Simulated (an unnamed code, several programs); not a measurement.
A 6-atom cell of NbAs2 from a published structure, relaxed with r2SCAN in the unnamed code (plane waves, PAW): it is monoclinic, C2/m (No. 12); a = 9.374 Å, b = 3.418 Å, c = 7.838 Å, β = 119.5° in the conventional setting, 18.22 Å³ an atom. Around Nb lie 8 As at 2.67–2.75 Å and 1 Nb at 3.04 Å; around As lie 5 Nb at 2.71–2.75 Å; around As lie 1 As at 2.44 Å and 3 Nb at 2.67–2.69 Å. The cell was then scaled with its shape and fractional coordinates held, which makes it stiffer than a relaxed compression. Computed at 0 K without zero-point motion; spin polarisation is off.

```
V (Å³/atom)  E (meV/atom)
     17.124         32.92
     17.671          7.79
     18.217          0.00
     19.310         26.44
```

Task: Pass a cubic E = c₀ + c₁u + c₂u² + c₃u³, with u = V − 18.081 Å³, through these points.

Result: c₀ = 0.46, c₁ = -6.848, c₂ = 25.873, c₃ = -2.5228 (meV and Å³).

Task: Where is the minimum, and what bulk modulus follows?

Result: dE/du = 0 at u = +0.135, so V₀ = 18.22 Å³. B = V₀ d²E/dV² = 18.22 × (2c₂ + 6c₃u) = 18.22 × 49.703 = 905 meV/Å³, and 1 meV/Å³ is 0.16022 GPa: 145 GPa. A third-order Birch-Murnaghan fit to all five points gives 18.22 Å³ and 144 GPa.

Task: Predict the energy and the pressure at the withheld volume, 18.764 Å³.

Result: With u = +0.683: E ≈ 7.05 meV and P = −dE/dV ≈ -4.00 GPa. The run gives 6.95 meV and, from its stress, -3.98 GPa.

Timing: 5 of the runs behind this (r2SCAN single point; inputs of 6 atoms) took 15 to 20 s of wall time each (median 16 s), on 2 threads of Arm Neoverse V1. Launch command: `dft run input.yaml --threads 2 --pin off --max-ram 3686MiB --backend cpu --events-out ev --progress --plain --runs-dir out`. The hosts were shared, and the unnamed code was a development build.
